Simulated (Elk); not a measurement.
The geometry is COD entry 1524958, unchecked; take it as a test cell.

A run on DyZn: DFT, PBE, all-electron APW+lo, Dirac cores, scalar-relativistic bands (Elk 11.2.3 with local patches). The input:

```
tasks
  0

xctype
  20

rgkmax
  7.0

gmaxvr
  16.0

lmaxapw
  10

lmaxo
  7

lmaxi
  3

nrmtscf
  2.0

nempty
  8

epspot
  1e-06

epsengy
  1e-05

maxscl
  120

hmaxvr
  6.0

lradstp
  4

swidth
  0.01

reducebf
  0.5

spinpol
  .true.

tforce
  .false.

sppath
  './'

avec
  6.74254281266 0.00000000000 0.00000000000
  0.00000000000 6.74254281266 0.00000000000
  0.00000000000 0.00000000000 6.69907911180

atoms
  2
  'Dy.in'
  1
  0.000000000000 0.000000000000 0.000000000000   0.000 0.000 -0.500
  'Zn.in'
  1
  0.500000000000 0.500000000000 0.500000000000   0.000 0.000 0.000

ngridk
  9 9 9
```

Sphere radii set in the species files: Dy 2.80, Zn 2.40 bohr.

Total energy and RMS change of the potential by loop (first and last loops):

```csv
loop,E (Ha),RMS ΔV (Ha)
1,-13961.314537,–
2,-13963.383999,2.82e+00
3,-13955.766496,2.79e+00
4,-13980.889319,1.41e+00
5,-13943.535104,1.59e+00
113,-13966.177926,1.04e+00
114,-13958.931118,1.32e+00
115,-13965.527750,3.61e-01
116,-13963.904274,6.37e-01
117,-13962.990522,6.42e-01
118,-13954.746882,6.33e-01
119,-13967.387193,7.54e-01
120,-13978.802442,–
```

Is the run sound, and if not, why?

No. The loop stopped after 120 iterations without meeting its targets.

The Elk run behind this (2 atoms in its input) lasted 26 min of wall time on one thread (processor not recorded).
